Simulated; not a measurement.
Crystal: NiPt.

```
Pt Ni
1.0
     1.35360    0.78150    4.22965
    -1.35360    0.78150    4.22965
     0.00000   -1.56300    4.22965
Pt Ni
1 1
Direct
  0.50000 0.50000 0.50000
  0.00000 0.00000 0.00000
```

The cell comes from a database or a generator and needn't be the stable form of this composition.

Base run:

| Item | Value |
| --- | --- |
| Program | unnamed code |
| Functional | PBEsol |
| Potentials or basis | built-in PAW |
| Cutoff | 420 eV (not typed: the program's choice for these potentials) |
| k mesh | 10 × 10 × 10 |
| Occupations | fermi-dirac, width 0.05 eV |
| Spin | collinear spin, ferromagnetic start |
| Starting moments | [0.0, 1.5] μB |
| Fixed moment | 1.5 μB |

Its results: pressure -5.5 GPa; site moments Pt +0.53; Ni +0.99 μB.

After a change of settings the same cell gave: pressure -7.5 GPa; site moments Pt +0.14; Ni +0.71 μB. Which change was it?
A. fixed moment from 1.5 μB to 2 μB; moments at the start from [0.0, 1.5] to [0.0, 2.0]
B. fixed moment from 1.5 μB to 1.2 μB; moments at the start from [0.0, 1.5] to [0.0, 1.2]
C. fixed moment from 1.5 μB to 0.2 μB; moments at the start from [0.0, 1.5] to [0.0, 0.2]
D. fixed moment from 1.5 μB to 0.8 μB; moments at the start from [0.0, 1.5] to [0.0, 0.8]

D.

Caveats: the total moment is fixed, so each spin has its own Fermi level; the PAW data sets come from PBE, with cores solved anew for the run's functional, which leaves a small shift of forces and pressure; the thresholds are loose for stress.

Run times: 7 timed runs behind this (PBEsol single point; inputs of 2 atoms) took 4.4 to 6.1 s of wall time each (median 5.3 s), on 2 threads of AMD EPYC 7R13 (Zen 3). Launch command: `dft run input.yaml --threads 2 --pin off --max-ram 5632MiB --backend cpu --events-out ev --progress --plain --runs-dir out`. The hosts were shared, and the program was a development build.
